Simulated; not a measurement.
Wanted: the native input for a run.

- Task: single point
- Functional: PBEsol
- Potentials or basis: built-in PAW
- Cutoff: 420 eV (not typed: the program's choice for these potentials)
- k mesh: 9 × 9 × 9
- Occupations: fermi-dirac, width 0.05 eV
- Spin: collinear spin, ferromagnetic start
- Starting moments: [0.0, 0.0, 0.0, 1.0, 1.0] μB

LaNi2As2:

```
La As Ni
1.0
    -2.05534    2.05534    5.01821
     2.05534   -2.05534    5.01821
     2.05534    2.05534   -5.01821
La As Ni
1 2 2
Direct
  0.00000 0.00000 0.00000
  0.36184 0.36184 0.00000
  0.63816 0.63816 0.00000
  0.75000 0.25000 0.50000
  0.25000 0.75000 0.50000
```

The cell is a database's computed one.

The input as run:

input.yaml

```yaml
crystal:
  lattice:
    - [-2.0553376152, 2.0553376152, 5.0182108307]
    - [2.0553376152, -2.0553376152, 5.0182108307]
    - [2.0553376152, 2.0553376152, -5.0182108307]
  atoms:
    - { symbol: La, position: [0.0, 0.0, 0.0] }
    - { symbol: As, position: [0.36183914, 0.36183914, 0.0] }
    - { symbol: As, position: [0.63816086, 0.63816086, 0.0] }
    - { symbol: Ni, position: [0.75, 0.25, 0.5], spin: 1.0 }
    - { symbol: Ni, position: [0.25, 0.75, 0.5], spin: 1.0 }
hamiltonian:
  xc: pbesol
  pseudopotentials: { kind: paw }
magnetization:
  spin_polarized: true
kpoints:
  mp_grid: { grid: [9, 9, 9] }
scf:
  occupations: { method: fermi_dirac, width: 0.05 }
output:
  forces: true
  stress: true
  eigenvalues: true
  write_density: true
  write_potential: true
  elf: true
  volumetric_format: npy
```

Potentials or basis: built-in PAW.

Launch:

```bash
$ dft run input.yaml --threads 2 --pin off --max-ram 5632MiB --backend cpu --events-out ev --progress --plain --runs-dir out
```

Results of the run:

```json
{"Pressure": "-0.9 GPa", "Largest force": "0.314 eV/Å", "Band gap on the k mesh": "none (metal or under the smearing width)", "Net moment": "0.00 μB per cell", "Absolute moment": "0.00 μB per cell"}
```

Caveat: the PAW data sets come from PBE, with cores solved anew for the run's functional, which leaves a small shift of forces and pressure; the starting moments weren't kept.

It took 34 s on 2 threads of Arm Neoverse V2 (shared host), peak memory 0.73 GiB.
